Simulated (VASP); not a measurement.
Here is a VASP 6.6.1 calculation.

File INCAR:

```
SYSTEM = MoSe2
ALGO = Normal
EDIFF = 1E-6
ENCUT = 520
GGA = PS
ISIF = 2
ISMEAR = 0
LASPH = .TRUE.
LCHARG = .FALSE.
LREAL = .FALSE.
LWAVE = .FALSE.
NELM = 100
PREC = Accurate
SIGMA = 0.5
```

Contents of KPOINTS:

```
k-points
0
G
  9 9 1
  0 0 0
```

File POSCAR:

```
MoSe2
1.0
    3.2708300000      0.0000000000      0.0000000000
   -1.6354100000      2.8326200000      0.0000000000
    0.0000000000      0.0000000000     34.9136300000
Mo Se
4 8
Direct
    0.6666700000      0.3333300000      0.9056000000
    0.6666700000      0.3333300000      0.2820400000
    0.3333300000      0.6666700000      0.7179600000
    0.3333300000      0.6666700000      0.0944000000
    0.3333300000      0.6666700000      0.9533300000
    0.3333300000      0.6666700000      0.3297000000
    0.6666700000      0.3333300000      0.7657000000
    0.6666700000      0.3333300000      0.1421300000
    0.3333300000      0.6666700000      0.8578700000
    0.3333300000      0.6666700000      0.2343000000
    0.6666700000      0.3333300000      0.6703000000
    0.6666700000      0.3333300000      0.0466700000
```

Potentials or basis: VASP PAW PBE potentials, release 64 (Mo_sv, Se).

Launch:

```console
$ cat potpaw_PBE.64/Mo_sv/POTCAR potpaw_PBE.64/Se/POTCAR > POTCAR
$ mpirun -np 1 vasp_std > vasp.out
```

Predict the band gap on the k mesh.

1.10 eV, indirect (least direct gap 1.51 eV).

Estimate the largest force.

0.013 eV/Å.

Forces on the atoms (eV/Å):
```
Mo  -0.001  0.000  0.002
Mo  -0.001  0.000 -0.002
Mo   0.001  0.000  0.002
Mo   0.001  0.000 -0.002
Se   0.000  0.000  0.013
Se   0.000  0.000  0.009
Se   0.000  0.000  0.007
Se   0.000  0.000  0.006
Se   0.000  0.000 -0.006
Se   0.000  0.000 -0.007
Se   0.000  0.000 -0.009
Se   0.000  0.000 -0.013
```

Caveat: the PAW data sets were made with another functional, which shifts forces and pressure a little. As with any semilocal functional, this PBEsol gap is likely too small.

Cost: the PBEsol single point behind this (12 atoms in its input) took 7.1 min (wall time) on one MPI rank of Intel Xeon 6975P-C (Granite Rapids). The host was shared with other jobs, which can slow a run.
